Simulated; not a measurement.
Ba3MgTa2O9, a database entry at a rescaled volume

```
Ba Mg Ta O
1.0
     5.77043    0.00000    0.00000
    -2.88521    4.99734    0.00000
     0.00000    0.00000    7.08956
Ba Mg Ta O
3 1 2 9
Direct
  0.33333 0.66667 0.66500
  0.66667 0.33333 0.33500
  0.00000 0.00000 0.00000
  0.00000 0.00000 0.50000
  0.33333 0.66667 0.17760
  0.66667 0.33333 0.82240
  0.50000 0.00000 0.00000
  0.00000 0.50000 0.00000
  0.50000 0.50000 0.00000
  0.17082 0.34164 0.32515
  0.65836 0.82918 0.32515
  0.17082 0.82918 0.32515
  0.34164 0.17082 0.67485
  0.82918 0.65836 0.67485
  0.82918 0.17082 0.67485
```

Single point with PBE, no spin polarisation. Cutoff 420 eV, PAW datasets, 5×5×4 Γ-centred k mesh, fermi-dirac filling (width 0.1 eV).

Which atom feels the largest force, and which way?

The largest is on Ba1 (and as large on other atoms): 0.05 eV/Å, components (0.00, 0.00, -0.05). It makes 91° with the line to a nearest neighbour, O14 at 2.89 Å.

What is the band gap?

The gap on the k mesh is 3.41 eV; the mesh may miss the band edges, so the true gap of this level can be smaller.

Is the cell too large or too small?

The pressure is 3.9 GPa (compression positive), so with the atoms held at these fractions the cell would first expand.

Which orbitals make up the band edges?

Within 0.7 eV of the edges, the states project mainly on O p (96 %) below the gap and on Ta d (70 %) and O p (19 %) above it.

Is it stable against the elements?

-3.01 eV an atom against the elements' usual phases (free molecules for gases, crystals otherwise, with no correction for O₂ or N₂), so it is bound against them; other compounds may still compete. Relaxing would lower it.

Origin: a database entry at a rescaled volume. Caveats: an odd or shifted mesh can miss the band edges, so this level's true gap may be smaller.

The run behind this (15 atoms in its input) took 23 s on one thread of Arm Neoverse V2. The command was `dft run input.yaml --threads 1 --pin off --max-ram 2560MiB --backend cpu --events-out ev --progress --plain --runs-dir out`. The host was shared, so the time is rough. The program was a development build.
